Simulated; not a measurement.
# Two runs on ThP

The cell comes from COD entry 1538567, which wasn't checked; take it as a given geometry.

First run: DFT, PBE, all-electron LAPW, scalar-relativistic.

Command: `dft run input.yaml --threads 1 --pin off --max-ram 2048MiB --backend cpu --events-out ev --progress --plain --runs-dir out` The run took about 37 s on 1 thread of a shared machine.

```yaml
crystal:
  lattice:
    - [0.0, 2.912, 2.912]
    - [2.912, 0.0, 2.912]
    - [2.912, 2.912, 0.0]
  atoms:
    - { symbol: Th, position: [0.5, 0.5, 0.5] }
    - { symbol: P, position: [0.0, 0.0, 0.0] }
kpoints:
  mp_grid: { grid: [10, 10, 10] }
scf:
  occupations: { method: fermi_dirac, width: 0.05 }
hamiltonian:
  xc: pbe
  pseudopotentials: { kind: all_electron, lapw: { basis_error: 0.001 } }
output:
  forces: true
  stress: true
relax:
  f_tol: 0.005
  max_steps: 80
  cell: {}
```

Result: converged; relaxed volume 25.128 Å³/atom; 30 SCF iterations in all.

No spin–orbit coupling, which matters for the heavy atoms here.

The input is then changed:

```diff
@@ -5,8 +5,8 @@
     - [2.912, 2.912, 0.0]
   atoms:
-    - { symbol: Th, position: [0.5, 0.5, 0.5] }
-    - { symbol: P, position: [0.0, 0.0, 0.0] }
+    - { symbol: Th, position: [0.5, 0.5, 0.5], spin: 2.0 }
+    - { symbol: P, position: [0.0, 0.0, 0.0], spin: 2.0 }
 kpoints:
-  mp_grid: { grid: [10, 10, 10] }
+  mp_grid: { grid: [7, 7, 7] }
 scf:
   occupations: { method: fermi_dirac, width: 0.05 }
@@ -21,3 +21,5 @@
   max_steps: 80
   cell: {}
+magnetization:
+  spin_polarized: true
```

(1) What does the second run give?

Results:

(1) It converged; relaxed volume 25.139 Å³/atom; moment 0.00 μB; 48 SCF iterations in all.
